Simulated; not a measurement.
**CaNi2 under changes of volume**

One of the cells (15.073 Å³/atom); the others are scaled copies at fixed shape and fractional positions:

```
Ni Ca
1.0
     0.00000    3.56266    3.56266
     3.56266    0.00000    3.56266
     3.56266    3.56266    0.00000
Ni Ca
4 2
Cartesian
  2.6720 2.6720 0.8907
  2.6720 0.8907 2.6720
  0.8907 2.6720 2.6720
  0.8907 0.8907 0.8907
  5.3440 5.3440 5.3440
  3.5627 3.5627 3.5627
```

The cell is a database's computed one.

- Program: an electronic-structure code
- Functional: PBEsol
- Dispersion: D3(BJ)
- Potentials or basis: built-in PAW
- Cutoff: 420 eV (not typed: the program's choice for these potentials)
- k mesh: 7 × 7 × 7
- Occupations: fermi-dirac, width 0.05 eV
- Spin: collinear spin, ferromagnetic start
- Starting moments: [1.0, 1.0, 1.0, 1.0, 0.0, 0.0] μB

```tsv
volume (Å³/atom)	energy over the lowest point (meV/atom)	pressure (GPa)
14.169	0.00	-0.8
14.470	?	?
14.772	11.58	-5.1
15.073	22.98	-6.9
15.375	37.57	-8.5
15.676	55.00	-9.9
15.978	74.95	-11.2
```

What does the run at 14.470 Å³/atom give?

Energy over the lowest point 3.77 meV/atom; pressure -3.1 GPa.

Worked out: A Birch-Murnaghan fit of order 3 (a polynomial in V^(-2/3)) to the other rows has its minimum at 14.07 Å³/atom, just outside them, with B0 = V·E''(V) = 118 GPa and B' = 4.6. It gives 3.76 meV/atom at 14.470 Å³/atom, against the run's 3.77, and -dE/dV = -3.1 GPa, against -3.1.

Energies are extrapolated to zero smearing.

Caveats: pairwise dispersion overbinds metals, which lowers pressure and volume; the PAW data sets come from PBE, with cores solved anew for the run's functional, which leaves a small shift of forces and pressure; the starting moments weren't kept.

Time and hardware: 7 timed runs behind this (PBEsol+D3(BJ) single point; inputs of 6 atoms) took 6.6 to 9.5 s of wall time each (median 7.8 s), on 2 threads of Intel Xeon 6975P-C (Granite Rapids). Launch command: `dft run input.yaml --threads 2 --pin off --max-ram 5120MiB --backend cpu --events-out ev --progress --plain --runs-dir out`. The hosts were shared with other jobs. The program was a development build.
